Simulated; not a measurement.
**AgI (Iodargyrite): the effect of functional**

The system is AgI (Iodargyrite).

```
I Ag
1.0
     4.52797    0.00000    0.00000
    -2.26398    3.92133    0.00000
     0.00000    0.00000    7.41837
I Ag
2 2
Direct
  0.33333 0.66667 0.50000
  0.66667 0.33333 0.00000
  0.33333 0.66667 0.13000
  0.66667 0.33333 0.63000
```

The cell isn't the ideal one: volume scaled by 0.96.

Alike in all runs:

```yaml
Program: an electronic-structure code
Task: single point
Potentials_or_basis: built-in PAW
k_mesh: 7 × 7 × 4
Occupations: fermi-dirac, width 0.05 eV
Spin: no spin polarisation
```

| functional | cutoff | gap on the mesh (eV) | pressure (GPa) |
| --- | --- | --- | --- |
| PBEsol | 420 eV (not typed: the program's choice for these potentials) | ? | ? |
| r2SCAN | 500 eV (not typed: the program's choice for these potentials) | 1.88 | 2.8 |
| LDA | 420 eV (not typed: the program's choice for these potentials) | 1.10 | -1.1 |

What does the run with functional PBEsol give?

gap on the mesh 1.24 eV; pressure 0.7 GPa.

Caveats: odd divisions of the mesh miss points on the zone boundary, where band edges often lie, so the gap on the mesh can be too wide; spin-orbit coupling is left out, which moves the levels of the heavy elements; the PAW data sets come from PBE, with cores solved anew for the run's functional, which leaves a small shift of forces and pressure.

Runs at the PBE level aren't shown here.

Wall time of the runs with 4 atoms in the input: LDA single point, 6.5 s; PBEsol single point, 6.6 s; r2SCAN single point, 18 s. They ran on 2 threads of Intel Xeon at 2.7 GHz. Launch command: `dft run input.yaml --threads 2 --pin off --max-ram 5632MiB --backend cpu --events-out ev --progress --plain --runs-dir out`. This isn't a like-for-like benchmark. The hosts were shared with other jobs. The program was a development build.
